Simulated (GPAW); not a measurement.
Runs of GPAW 26.7.0 on Ga. Symmetry: Cmcm, No. 63, orthorhombic system. The conventional cell has a = 2.900 Å, b = 8.130 Å, c = 3.170 Å, α = 90.00°, β = 90.00°, γ = 90.00°. Ga (site symmetry m2m) has 8 Ga at 2.68 to 2.90 Å as nearest neighbours. This isn't the form of Ga at room conditions, which is orthorhombic.

```tsv
task	level	potentials or basis	cell	optimizer	fmax	max steps	convergence	band path	gap on the mesh (eV)	pressure (GPa)	relaxed volume (Å³/atom)
relaxation of cell and atoms	PBEsol+D3(BJ)	PAW data sets generated in the run's folder for this functional, pw	relaxed	BFGS	0.02 eV/Å	60	density=1e-05 forces=0.0001	-	none	-0.1	17.27
relaxation of cell and atoms	PBEsol+D4	PAW data sets generated in the run's folder for this functional, pw	relaxed	BFGS	0.02 eV/Å	60	density=1e-05 forces=0.0001	-	none	0.1	17.35
band structure	LDA	the program's PAW data sets (release 1.2.1) made for this functional, pw	as given	-	-	-	-	GXSRAZGYX1A1TY,ZT	-	(a)	-
relaxation of cell and atoms	PBEsol+D3	PAW data sets generated in the run's folder for this functional, pw	relaxed	BFGS	0.02 eV/Å	60	density=1e-05 forces=0.0001	-	none	0.0	17.63
```

Alike in all rows: no spin polarisation; k mesh 8 × 8 × 7; cutoff (eV) 600; smearing fermi-dirac 0.05 eV.

Q: Fill in the values left out.

A: (a) -3.4.

Caveats: the real-space grid changes only in steps as the cell moves (some runs); pairwise dispersion overbinds metals, which lowers pressure and volume (some runs).

A k mesh can miss the band edges, and the runs leave out spin-orbit coupling on Ga.

A gap of «none» marks a metal or a gap under the smearing width.

Not every run made on this cell is shown here.

Wall times with 2 atoms in the input: LDA band structure, 57 s; PBEsol+D3 cell relaxation, 8 min; PBEsol+D4 cell relaxation, 8.5 min; PBEsol+D3(BJ) cell relaxation, 9.4 min. They ran on one thread of Arm Neoverse N1 or Arm Neoverse V1. This isn't a like-for-like benchmark. The hosts were shared with other jobs.
